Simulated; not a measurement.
**Varying the input for LiAu**

All trials start from this input:

```yaml
crystal:
  lattice:
    - [3.08394824, 0.0, 0.0]
    - [0.0, 3.08394824, 0.0]
    - [0.0, 0.0, 3.08394824]
  atoms:
    - { symbol: Li, position: [0.0, 0.0, 0.0] }
    - { symbol: Au, position: [0.5, 0.5, 0.5] }
basis:
  ecutwfc: 420
kpoints:
  mp_grid: { grid: [6, 6, 6] }
hamiltonian:
  xc: pbe
scf:
  occupations: { method: gaussian, width: 0.1 }
output:
  forces: true
  stress: true
  eigenvalues: true
```

Command:

```bash
dft run input.yaml --threads 1 --pin off --max-ram 1331MiB --backend cpu --events-out ev --progress --plain --runs-dir out
```

The run converges in 6 SCF iterations on 20 irreducible k-points: pressure 3.88 GPa, no gap.

These settings were drawn at random to show what each does; none of the numbers is a converged property of the crystal. Each trial's input is given as a difference from the reference's; energies are extrapolated to zero smearing where there is one, and pressure is positive in compression.

Trial 1 (atoms moved):

```diff
 crystal:
   atoms:
-    - { symbol: Li, position: [0.0, 0.0, 0.0] }
-    - { symbol: Au, position: [0.5, 0.5, 0.5] }
+    - { symbol: Li, position: [-0.0571522679, -0.0598190063, 0.032535201] }
+    - { symbol: Au, position: [0.6467741358, 0.5011999432, 0.5052983911] }
 scf:
-  occupations: { method: gaussian, width: 0.1 }
+  occupations: { method: tetrahedron_uncorrected }
```

The run converges in 6 SCF iterations on 112 irreducible k-points: energy 443 meV per atom above the reference, pressure 14.18 GPa, largest force 2.106 eV/Å, no gap. It warns that the printed bands weren't solved further after the SCF.

Trial 2 (volume scaled):

```diff
 crystal:
   lattice:
-    - [3.08394824, 0.0, 0.0]
-    - [0.0, 3.08394824, 0.0]
-    - [0.0, 0.0, 3.08394824]
+    - [3.033793826, 0.0, 0.0]
+    - [0.0, 3.033793826, 0.0]
+    - [0.0, 0.0, 3.033793826]
   atoms:
-    - { symbol: Li, position: [0.0, 0.0, 0.0] }
+    - { symbol: Li, position: [0.0, 0.0, 0.0], spin: -5.0 }
 kpoints:
-  mp_grid: { grid: [6, 6, 6] }
+  mp_grid: { grid: [2, 2, 2] }
 hamiltonian:
+  dispersion: d3bj
 scf:
-  occupations: { method: gaussian, width: 0.1 }
+  occupations: { method: gaussian, width: 0.095 }
+  lower_state_search: "off"
 output:
+  populations: true
+  dos: { method: smearing }
+magnetization:
+  spin_polarized: true
```

The run converges in 13 SCF iterations on 4 irreducible k-points: pressure 22.71 GPa, no gap, cell moment -0.25 μB. It warns that the starting moments were lost.

Trial 3 (origin moved):

```diff
 crystal:
   atoms:
-    - { symbol: Li, position: [0.0, 0.0, 0.0] }
-    - { symbol: Au, position: [0.5, 0.5, 0.5] }
+    - { symbol: Li, position: [0.037, 0.445, 0.024] }
+    - { symbol: Au, position: [0.537, 0.945, 0.524], spin: -3.0 }
 kpoints:
-  mp_grid: { grid: [6, 6, 6] }
+  mp_grid: { grid: [2, 2, 2], shift: [0.5, 0.5, 0] }
+  band_path: { path: [[0, 0, 0], [0.5, 0, 0], [0.5, 0.5, 0.5]], npoints: 8 }
 scf:
-  occupations: { method: gaussian, width: 0.1 }
+  occupations: { method: fermi_dirac }
+  lower_state_search: "off"
+  mixing: { ndim: 1, globalisation: backtrack, q_tf: 0.48 }
+  initial_density: { chi_scale: 0, normalization: atom }
+  max_iter: 99
 output:
+  populations: true
+magnetization:
+  spin_polarized: true
```

The run converges in 23 SCF iterations on 2 irreducible k-points: energy 134 meV per atom below the reference, pressure 5.04 GPa, no gap, cell moment 0.00 μB. It warns that the starting moments were lost; that the state wasn't tested for a lower one; that the mesh lowers the symmetry.

Trial 4 (origin moved):

```diff
 crystal:
   atoms:
-    - { symbol: Li, position: [0.0, 0.0, 0.0] }
-    - { symbol: Au, position: [0.5, 0.5, 0.5] }
+    - { symbol: Li, position: [0.225, 0.904, 0.646] }
+    - { symbol: Au, position: [0.725, 1.404, 1.146] }
 basis:
-  ecutwfc: 420
+  ecutwfc: 500
+  xc_grid: 1
 kpoints:
-  mp_grid: { grid: [6, 6, 6] }
+  mp_grid: { grid: [2, 2, 2], shift: [0.5, 0.5, 0.5] }
 hamiltonian:
-  xc: pbe
+  xc: r2scan
 scf:
+  n_extra_bands: 2
+  mixing: { algorithm: anderson, ndim: 2, preconditioner: kerker_dos }
+  max_iter: 59
+relax:
+  adjacent_minimum: "off"
+  f_tol: 0.06
+  max_steps: 30
```

The relaxation ends after 1 step and 11 SCF iterations, 0.00 meV per atom in free energy under its start, at 14.67 Å³/atom: pressure -16.10 GPa, gap on the sampled k-points 9.24 eV (the reference is a metal, so it comes from the sampling or the changed settings). It warns that the SCF threshold is loose for the stress.

Trial 5:

```diff
-basis:
-  ecutwfc: 420
+basis: {}
 kpoints:
-  mp_grid: { grid: [6, 6, 6] }
+  mp_grid: { grid: [2, 2, 2] }
 hamiltonian:
+  pseudopotentials: { kind: nc }
 scf:
+  algorithm: density_mixing
+  max_iter: 64
+relax:
+  adjacent_minimum: "off"
+  f_tol: 0.01
+  max_steps: 5
```

The relaxation ends after 1 step and 7 SCF iterations, 0.00 meV per atom in free energy under its start, at 14.67 Å³/atom: at 1034 eV, the cutoff that these potentials take when none is typed, pressure 20.86 GPa, no gap. It warns that the SCF threshold is loose for the stress.

Trial 6 (origin moved):

```diff
 crystal:
   atoms:
-    - { symbol: Li, position: [0.0, 0.0, 0.0] }
-    - { symbol: Au, position: [0.5, 0.5, 0.5] }
+    - { symbol: Li, position: [0.403, 0.269, 0.849] }
+    - { symbol: Au, position: [0.903, 0.769, 1.349] }
 basis:
-  ecutwfc: 420
+  ecutwfc: 340
+  ecutrho_ratio: 4
 kpoints:
-  mp_grid: { grid: [6, 6, 6] }
+  mp_grid: { grid: [5, 1, 2] }
 scf:
-  occupations: { method: gaussian, width: 0.1 }
+  occupations: { method: cold, width: 0.41 }
+  mixing: { algorithm: anderson }
+  max_iter: 57
 output:
+  dos: {}
+magnetization:
+  spin_polarized: true
+  initial_magnetization: 3.0
+  spin_locking: { lock_magnetization: hard }
```

The run converges in 13 SCF iterations on 6 irreducible k-points: energy 3.06 eV per atom above the reference, pressure 18.74 GPa, no gap, cell moment 3.00 μB. It warns that the cutoff lies under the recommended one, 420 eV for these potentials; that the state wasn't tested for a lower one; that the SCF threshold is loose for the stress; that the mesh lowers the symmetry.

Wall times with 2 atoms in the input: PBE relaxation, 1.8 s; PBE+D3(BJ) single point, 2.3 s; r2SCAN relaxation, 2.3 s; PBE single point (4 runs), 1.8 to 7.6 s each. They ran on one thread (processor not recorded). The times give a sense of scale, and aren't a controlled comparison. The program was a development build.
